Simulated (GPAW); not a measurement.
The system is Ge.

```xyz
2
Lattice="-2.5745 2.5745 1.3974 2.5745 -2.5745 1.3974 2.5745 2.5745 -1.3974" Properties=species:S:1:pos:R:3 pbc="T T T"
Ge    0.0000    0.0000    1.3974
Ge    2.5745    0.0000    0.6987
```

This isn't the form of Ge at room conditions, which is diamond.

```yaml
Program: GPAW 26.7.0
Task: relaxation of cell and atoms
Functional: LDA
Potentials_or_basis: the program's PAW data sets (release 1.2.1) made for this functional
Cutoff: 600 eV
Basis: pw
k_mesh: 8 × 8 × 8
Occupations: fermi-dirac, width 0.05 eV
Spin: no spin polarisation
```

At the start: pressure -2.7 GPa; volume 18.52 Å³/atom.

How do energy, volume and symmetry change on relaxing?

Over 6 steps the energy falls by 13.2 meV/atom and the volume is 17.95 Å³/atom (-3.1 %); space group I4_1/amd (No. 141, to 0.05 Å).

Step by step:
```tsv
step	energy change (eV)	largest force (eV/Å)	pressure (GPa)	volume (Å³)
1	0.0000	0.0000	-2.68	37.05
2	-0.0064	0.0000	-2.20	36.80
3	-0.0210	0.0000	0.89	35.47
4	-0.0218	0.0000	0.73	35.54
5	-0.0264	0.0000	-0.14	35.97
6	-0.0263	0.0000	-0.02	35.89
```

Final structure:
```xyz
2
Lattice="-2.5054 2.5054 1.4296 2.5054 -2.5054 1.4296 2.5054 2.5054 -1.4296" Properties=species:S:1:pos:R:3 pbc="T T T"
Ge    0.0000    0.0000    1.4296
Ge    2.5054    0.0000    0.7148
```

Caveat: the real-space grid changes only in steps as the cell moves.

Run time: the LDA cell relaxation behind this (2 atoms in its input) took 99 s of wall time on one thread of Arm Neoverse V1. The host was shared with other jobs.
